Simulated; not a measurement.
CdIn under changes of volume

One of the cells (24.644 Å³/atom); the others are scaled copies at fixed shape and fractional positions:

```
In Cd
1.0
     3.14011    0.00000    0.00000
    -1.57006    2.71942    0.00000
     0.00000    0.00000    5.77185
In Cd
1 1
Direct
  0.66667 0.33333 0.00000
  0.00000 0.00000 0.50000
```

The cell comes from a database or a generator and needn't be the stable form of this composition.

* Program: an electronic-structure code
* Functional: PBE
* Potentials or basis: all-electron LAPW, scalar-relativistic
* Cutoff: 212 eV (chosen from the basis error)
* Basis error allowed: 0.0005 eV/atom
* k mesh: 10 × 10 × 5
* Occupations: fermi-dirac, width 0.05 eV
* Spin: no spin polarisation

```csv
volume (Å³/atom),energy over the lowest point (meV/atom),pressure (GPa)
23.165,?,?
23.658,26.03,4.0
24.151,15.34,3.0
24.644,7.70,2.0
25.137,2.80,1.2
25.629,0.31,0.5
26.122,0.00,-0.2
```

What does the run at 23.165 Å³/atom give?

Energy over the lowest point 40.12 meV/atom; pressure 5.2 GPa.

Worked out: A Birch-Murnaghan fit of order 3 (a polynomial in V^(-2/3)) to the other rows has its minimum at 25.95 Å³/atom with B0 = V·E''(V) = 34 GPa and B' = 5.0 at fixed shape and positions, which overstates the stiffness. It gives 40.15 meV/atom at 23.165 Å³/atom, against the run's 40.12, and -dE/dV = 5.2 GPa, against 5.2.

Energies are extrapolated to zero smearing.

Cost: 7 timed runs behind this (PBE single point; inputs of 2 atoms) needed 28 to 36 s of wall time each (median 35 s), on one thread of Arm Neoverse N1. Launch command: `dft run input.yaml --threads 1 --pin off --max-ram 3072MiB --backend cpu --events-out ev --progress --plain --runs-dir out`. The hosts were shared, and the program was a development build.
